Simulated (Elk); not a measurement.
## Co: the change of interstitial moment with volume per atom

All-electron APW+lo DFT of a crystal at fixed atoms; charges and moments inside the muffin-tin spheres and between them, moments signed along the start. The results are calculated, by Elk 11.2.3 patched.

Cell of the first row (space group P6_3/mmc, No. 194):
```
Co
1.0
      2.4220     0.0000     0.0000
     -1.2110     2.0975     0.0000
      0.0000     0.0000     3.9398
Co
2
Direct
  0.33333 0.66667 0.25000
  0.66667 0.33333 0.75000
```

Settings of every row: method all-electron APW+lo; functional PBE; relativity scalar; k mesh 13x13x7; filling fermi-dirac; smearing width 0.0544 eV; radius times cutoff 8; density cutoff 16 1/bohr; wave l max 10; potential l max 7; inner l max 3; radial mesh scale 2; empty states per atom 8; radial step 4; loop limit 120; seed field 0.5 atomic units; point nuclei yes; added local orbitals none.

Atom:
| element | start moment (sign of the seed field) | sphere radius (Å) |
| --- | --- | --- |
| Co | 1 | 1.1324 |
| Co | 1 | 1.1324 |

Limits: a known weakness of the program can leave such a cell on a higher state; few empty states for spin.

| row | volume per atom (Å³) | interstitial moment (bohr magneton) | cell moment (bohr magneton) | interstitial charge (electrons) |
| --- | --- | --- | --- | --- |
| 1 | 10.007 | -0.114 | 3.11 | 2.5075 |
| 2 | 10.321 | -0.122 | 3.153 | 2.6010 |
| 3 | 10.64 | -0.13 | 3.193 | 2.6873 |
| 4 | 10.959 | ? | ? | ? |
| 5 | 11.279 | -0.147 | 3.252 | 2.8368 |

Question: what interstitial moment should row 4 give?

Worked fit of interstitial moment. Take t = volume per atom − 11, in Å³. The shown rows have t = -0.993, -0.679, -0.36, 0.279. Their means are -0.43825 and -0.1282 bohr magneton; the sums about the means are S_tt = 0.8863 and S_ty = -0.023, whose ratio is the slope. Least squares give interstitial moment = −0.1396 − 0.0259 × t bohr magneton. All shown rows lie on it to the printed digit. The withheld row has t = -0.041, so the fit gives −0.1396 − 0.0259 × (-0.041) = -0.139 bohr magneton.

The calculation gave -0.138 bohr magneton. The fit lies 0.001 bohr magneton (3 % of the column's range) below it, one unit of the last digit.

The other values of row 4: cell moment 3.226 bohr magneton; interstitial charge 2.7656 electrons.

Run times: 5 timed runs behind this (inputs of 2 atoms) needed 2.7 to 4.3 min of wall time each (median 4.1 min), on one thread (processor not recorded).
